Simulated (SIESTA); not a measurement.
TaCuN2:

```
Ta Cu N
1.0
     1.56800    0.90529    5.81267
    -1.56800    0.90529    5.81267
     0.00000   -1.81057    5.81267
Ta Cu N
1 1 2
Direct
  0.50000 0.50000 0.50000
  0.00000 0.00000 0.00000
  0.88100 0.88100 0.88100
  0.11900 0.11900 0.11900
```

```yaml
Program: SIESTA 5.4.2
Task: single point
Functional: PBEsol
Potentials_or_basis: PseudoDojo 0.4 standard (PBEsol files)
Basis: DZP (energy shift 0.003 Ry; two zetas on semicore shells)
Grid_cutoff: 800 Ry
Energy_shift: 0.003 Ry
k_mesh: 10 × 10 × 10
Occupations: fermi-dirac, width 0.05 eV
Spin: no spin polarisation
```

On this cell: pressure 23.0 GPa; largest force 6.974 eV/Å; band gap on the k mesh 0.78 eV, indirect (least direct gap 1.28 eV).

The same run follows on a disturbed copy (atoms moved at random, drawn with an rms of 0.05 Å):

```xyz
4
Lattice="1.5680 0.9053 5.8127 -1.5680 0.9053 5.8127 0.0000 -1.8106 5.8127" Properties=species:S:1:pos:R:3 pbc="T T T"
Ta   -0.0641    0.0351    8.7290
Cu   -0.0101   -0.0028    0.0332
N     0.0039    0.0248   15.3595
N     0.0374   -0.0056    2.0913
```

Problem. What does the disturbed cell give?

Solution. The energy moves by +53.8 meV/atom; pressure 25.6 GPa; largest force 7.584 eV/Å; band gap on the k mesh 0.98 eV, indirect (least direct gap 1.25 eV).

Forces on the atoms (eV/Å):
```
Ta   1.304 -0.421  0.261
Cu   0.123  0.006 -0.126
N   -0.086 -0.420  7.283
N   -1.342  0.835 -7.418
```

Stress tensor (GPa, compression positive):
```
36.13 -2.02  3.28
-2.02 32.14 -3.29
 3.28 -3.29  8.57
```

Caveats: short orbitals over semicore shells can move pressures by several GPa; spin-orbit coupling is left out, which moves the levels of the heavy elements; the basis of atomic orbitals isn't converged, which shifts pressures, moduli and gaps; so large a pressure means that the cell lies far from this level's equilibrium, or that cutoff or potentials fall short (some runs); forces of over 1 eV/Å show positions far from the minimum, so gaps and moduli don't describe the material at rest (some runs).

A k mesh can miss the band edges.

Time and hardware: of two timed runs behind this (PBEsol single point; inputs of 4 atoms), the shorter took 4.6 min of wall time and the longer 5.1 min, on one thread of Intel Xeon 6975P-C (Granite Rapids). Launch command: `siesta TaCuN2.fdf > TaCuN2.out 2>&1`. The hosts were shared, so the times are rough.
